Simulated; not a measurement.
**MgTl, one cell by several methods**

```xyz
2
Lattice="3.6350 0.0000 0.0000 0.0000 3.6350 0.0000 0.0000 0.0000 3.6350" Properties=species:S:1:pos:R:3 pbc="T T T"
Mg    0.0000    0.0000    0.0000
Tl    1.8175    1.8175    1.8175
```

Atom numbers follow the list: Mg1, Tl2.

Conventional cell: a = 3.635 Å, b = 3.635 Å, c = 3.635 Å, α = 90.00°, β = 90.00°, γ = 90.00°. Mg (atom 1) has 8 Tl at 3.15 Å as nearest neighbours. Around Tl (atom 2) lie 8 Mg at 3.15 Å.

The cell is COD entry 1523145, as deposited and not checked against the literature; nothing was relaxed. It is an old determination, and later ones may differ.

Spin–orbit coupling is left out, though it moves levels of the heavy atoms by tenths of an eV or more.

All numbers are computed: DFT, PBEsol, PAW with the program's default frozen-core files, scalar-relativistic; DFT, PBEsol, all-electron LAPW, scalar-relativistic.

For PAW: a Γ-centred 9×9×9 k mesh, Fermi–Dirac smearing of 0.05 eV, cutoff 420 eV, no spin polarisation; the PAW files were made with PBE, and the program remakes their frozen cores for this functional. LAPW targets a basis error of 0.5 meV/atom. The runs share mesh, smearing and spin set-up. Plane-wave (PAW) pressures include the program's estimate of the Pulay term.

Stress and pressure are positive in compression.

Levels count from the Fermi level.

PAW results:

```json
{"quantity": "pressure (GPa)", "PAW": "-0.67"}
{"quantity": "highest filled level at R (eV)", "PAW": "-0.331"}
{"quantity": "lowest empty level at R (eV)", "PAW": "2.022"}
{"quantity": "highest filled level at X (eV)", "PAW": "-4.934"}
{"quantity": "lowest empty level at X (eV)", "PAW": "4.611"}
{"quantity": "highest filled level at M (eV)", "PAW": "-0.298"}
{"quantity": "lowest empty level at M (eV)", "PAW": "7.171"}
```

(1) What does LAPW (all electrons) give for the same quantities?

## Answers

(1) 
```csv
quantity,LAPW
pressure (GPa),-0.68
highest filled level at R (eV),-0.332
lowest empty level at R (eV),2.021
highest filled level at X (eV),-4.934
lowest empty level at X (eV),4.609
highest filled level at M (eV),-0.297
lowest empty level at M (eV),7.173
```

Of two timed runs behind this (inputs of 2 atoms), the shorter took 4 s of wall time and the longer 9.4 s, on one thread of Arm Neoverse V1. Launch command: `dft run input.yaml --threads 1 --pin off --max-ram 2048MiB --backend cpu --events-out ev --progress --plain --runs-dir out`. The hosts were shared with other jobs. The program was a development build.
